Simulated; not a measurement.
Crystal: Ta2O5.

```xyz
7
Lattice="3.6770 0.0000 0.0000 0.0000 3.8970 0.0000 0.0000 0.0000 6.2170" Properties=species:S:1:pos:R:3 pbc="T T T"
Ta    0.0000    0.0000    0.0000
Ta    1.8385    0.0000    3.1085
O     0.0000    1.9485    0.0000
O     1.8385    0.0000    0.0000
O     1.8385    1.9485    3.1085
O     0.0000    0.0000    4.2338
O     0.0000    0.0000    1.9832
```

| Property | Result |
| --- | --- |
| Program | unnamed code |
| Task | relaxation of cell and atoms |
| Functional | r2SCAN |
| Dispersion | rVV10 |
| Potentials or basis | built-in PAW |
| Cutoff | 500 eV (not typed: the program's choice for these potentials) |
| k mesh | 7 × 7 × 5 |
| Occupations | fermi-dirac, width 0.05 eV |
| Spin | no spin polarisation |

At the start: volume 12.73 Å³/atom.

**Question.** Where does the relaxation end?

**Answer.** It ends after 6 steps and the volume is 12.96 Å³/atom (+1.9 %); space group Pmmm (No. 47, to 0.05 Å).

The path:
```tsv
step	energy change (eV)	largest force (eV/Å)	volume (Å³)
1	0.0000	0.7837	89.09
2	-0.1263	0.4913	90.53
3	-0.1347	0.0888	90.62
4	-0.1355	0.0031	90.73
5	-0.1355	0.0000	90.74
6	-0.1363	0.0006	90.74
```

Final structure:
```
CELL_PARAMETERS angstrom
3.66282 0.00000 0.00000
0.00000 3.85315 0.00000
0.00000 0.00000 6.42966
ATOMIC_POSITIONS crystal
Ta 0.00000 0.00000 0.00000
Ta 0.50000 0.00000 0.50000
O 0.00000 0.50000 0.00000
O 0.50000 0.00000 0.00000
O 0.50000 0.50000 0.50000
O 0.00000 0.00000 0.67957
O 0.00000 0.00000 0.32043
```

Caveat: the plane-wave basis is chosen anew once the cell has moved, so the energies of steps on either side of that aren't comparable; the PAW data sets come from PBE, with cores solved anew for the run's functional, which leaves a small shift of forces and pressure.

Time and hardware: the run behind this (7 atoms in its input) took 35 s of wall time on 4 threads of Arm Neoverse V2, with a peak memory of 0.73 GiB. Command: `dft run input.yaml --threads 4 --pin off --max-ram 11264MiB --backend cpu --events-out ev --progress --plain --runs-dir out`. The host was shared, so the time is rough. The program was a development build.
